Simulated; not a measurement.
Wanted: the native input for a run.

* Task: relaxation of cell and atoms
* Functional: RPBE
* Dispersion: D3(BJ)
* Potentials or basis: built-in PAW
* Cutoff: 420 eV (not typed: the program's choice for these potentials)
* k mesh: 8 × 8 × 8
* Occupations: fermi-dirac, width 0.05 eV
* Spin: no spin polarisation

Sb:

```
Sb
1.0
     2.15420    1.24373    3.75800
    -2.15420    1.24373    3.75800
     0.00000   -2.48746    3.75800
Sb
2
Cartesian
  0.0000 0.0000 8.6416
  0.0000 0.0000 2.6324
```

These files were run (other wordings do the same):

input.yaml

```yaml
crystal:
  lattice:
    - [2.1542, 1.2437279499, 3.758]
    - [-2.1542, 1.2437279499, 3.758]
    - [0.0, -2.4874558998, 3.758]
  atoms:
    - { symbol: Sb, position: [0.76651, 0.76651, 0.76651] }
    - { symbol: Sb, position: [0.23349, 0.23349, 0.23349] }
hamiltonian:
  xc: rpbe
  pseudopotentials: { kind: paw }
  dispersion: d3bj
kpoints:
  mp_grid: { grid: [8, 8, 8] }
scf:
  occupations: { method: fermi_dirac, width: 0.05 }
output:
  forces: true
  stress: true
  write_density: true
  write_potential: true
  elf: true
  volumetric_format: npy
relax:
  f_tol: 0.01
  max_steps: 40
  cell: { stress_tol: 0.05 }
```

Potentials or basis: built-in PAW.

Command:

```console
$ dft run input.yaml --threads 2 --pin off --max-ram 5632MiB --backend cpu --events-out ev --progress --plain --runs-dir out
```

Results of the run:

The relaxed volume is 23.12 Å³/atom and the relaxed cell is a = 4.154 Å, b = 4.154 Å, c = 4.154 Å, α = 56.20°, β = 56.20°, γ = 56.20°. The space group after relaxing (to 0.05 Å) is R-3m (No. 166), the energy gained by relaxing is 412.9 meV/atom and the ionic steps are 8. The pressure after relaxing is 0.0 GPa and the band gap on the k mesh is none (metal or under the smearing width).

Caveat: the volume moved by over 15 %; the plane-wave basis is chosen anew once the cell has moved, so the energies of steps on either side of that aren't comparable; the volume moved by -23 % from the deposited cell, more than functionals usually miss; pairwise dispersion overbinds metals, which lowers pressure and volume; the PAW data sets come from PBE, with cores solved anew for the run's functional, which leaves a small shift of forces and pressure.

Wall time 19 s on 2 threads of Intel(R) Xeon(R) Processor @ 2.70GHz, on a shared host, peak memory 0.42 GiB.
